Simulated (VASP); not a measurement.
Wanted: the native input for a VASP 6.6.1 run.

```
Task                   : relaxation of cell and atoms
Functional             : PBE
Potentials or basis    : VASP PAW PBE potentials, release 64 (Hg, S)
Cutoff                 : 600 eV
k mesh                 : 14 × 14 × 14
Occupations            : gaussian, width 0.1 eV
Spin                   : no spin polarisation
Dipole correction      : no
Further INCAR settings : ALGO = Fast; EDIFF = 1e-07; IBRION = 2; EDIFFG = -0.005; NSW = 70; ISIF = 3
```

The structure of HgS lies in POSCAR:

```
HgS
1.0
    0.0000000000      2.7446653770      2.7446653770
    2.7446653770      0.0000000000      2.7446653770
    2.7446653770      2.7446653770      0.0000000000
Hg S
1 1
Direct
    0.0000000000      0.0000000000      0.0000000000
    0.5000000000      0.5000000000      0.5000000000
```

Measurements of this composition are mostly on another form, of space group No. 152.

One way to write it, as run:

INCAR

```
SYSTEM = HgS
PREC = Accurate
ENCUT = 600
EDIFF = 1E-7
ISMEAR = 0
SIGMA = 0.1
LREAL = .False.
LASPH = .True.
NELM = 100
ALGO = Fast
ISIF = 3
LWAVE = .False.
LCHARG = .False.
GGA = PE
IBRION = 2
NSW = 70
EDIFFG = -0.005
```

KPOINTS

```
Automatic mesh
0
Gamma
  14 14 14
  0 0 0
```

Potentials or basis: VASP PAW PBE potentials, release 64 (Hg, S).

Launch:

```console
$ cat potpaw_PBE.64/Hg/POTCAR potpaw_PBE.64/S/POTCAR > POTCAR
$ mpirun -np 1 vasp_std > vasp.out
```

Results of the run:

The relaxed volume is 21.69 Å³/atom, the relaxed cell is a = 3.944 Å, b = 3.944 Å, c = 3.944 Å, α = 60.00°, β = 60.00°, γ = 60.00° and the space group after relaxing (to 0.05 Å) is Fm-3m (No. 225). The energy gained by relaxing is 10.8 meV/atom, the ionic steps are 3 and the pressure after relaxing is 0.0 GPa. The band gap on the k mesh is none (metal or under the smearing width).

Run time: 73 s on 1 thread of Intel(R) Xeon(R) Platinum 8559C (Emerald Rapids), with other jobs on the host, peak memory 0.24 GiB.
